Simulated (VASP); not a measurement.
Crystal: YB6.

```
Y B
1.0
     4.11300    0.00000    0.00000
     0.00000    4.11300    0.00000
     0.00000    0.00000    4.11300
Y B
1 6
Cartesian
  0.0000 0.0000 0.0000
  0.8514 2.0565 2.0565
  2.0565 0.8514 2.0565
  3.2616 2.0565 2.0565
  2.0565 3.2616 2.0565
  2.0565 2.0565 0.8514
  2.0565 2.0565 3.2616
```

| Property | Result |
| --- | --- |
| Program | VASP 6.6.1 |
| Task | relaxation of cell and atoms |
| Functional | PBEsol |
| Potentials or basis | VASP PAW PBE potentials, release 64 (Y_sv, B) |
| Cutoff | 600 eV |
| k mesh | 12 × 12 × 12 |
| Occupations | gaussian, width 0.1 eV |
| Spin | no spin polarisation |

At the start: pressure -1.7 GPa; volume 9.94 Å³/atom.

Problem. How do energy, volume and symmetry change on relaxing?

Solution. Over 11 steps the energy falls by 35.2 meV/atom and the volume is 9.68 Å³/atom (-2.6 %); space group Pm-3m (No. 221, to 0.05 Å).

The path:
| step | energy change (eV) | largest force (eV/Å) | pressure (GPa) | volume (Å³) |
| --- | --- | --- | --- | --- |
| 1 | 0.0000 | 2.2397 | -1.71 | 69.58 |
| 2 | 1.0258 | 5.9577 | -0.04 | 68.51 |
| 3 | -0.2287 | 0.0633 | -3.72 | 69.24 |
| 4 | -0.2287 | 0.0156 | -3.70 | 69.25 |
| 5 | -0.2440 | 0.0389 | 1.30 | 67.27 |
| 6 | -0.2460 | 0.0315 | -0.02 | 67.76 |
| 7 | -0.2460 | 0.0312 | -0.10 | 67.79 |
| 8 | -0.2459 | 0.0634 | -0.02 | 67.79 |
| 9 | -0.2461 | 0.0009 | -0.07 | 67.79 |
| 10 | -0.2461 | 0.0004 | -0.07 | 67.79 |
| 11 | -0.2461 | 0.0007 | 0.01 | 67.76 |

Final structure:
```yaml
crystal:
  lattice:
    - [4.07688, 0.00000, 0.00000]
    - [0.00000, 4.07688, 0.00000]
    - [0.00000, 0.00000, 4.07688]
  atoms:
    - { symbol: Y, position: [0.00000, 0.00000, 0.00000] }
    - { symbol: B, position: [0.19870, 0.50000, 0.50000] }
    - { symbol: B, position: [0.50000, 0.19870, 0.50000] }
    - { symbol: B, position: [0.80130, 0.50000, 0.50000] }
    - { symbol: B, position: [0.50000, 0.80130, 0.50000] }
    - { symbol: B, position: [0.50000, 0.50000, 0.19870] }
    - { symbol: B, position: [0.50000, 0.50000, 0.80130] }
```

Caveat: the PAW data sets were made with another functional, which shifts forces and pressure a little.

Run time: the PBEsol cell relaxation behind this (7 atoms in its input) needed 6 min (wall time) on one MPI rank of Intel Xeon 6975P-C (Granite Rapids). Launch command: `mpirun -np 1 vasp_std > vasp.out`. The host was shared, so the time is rough.
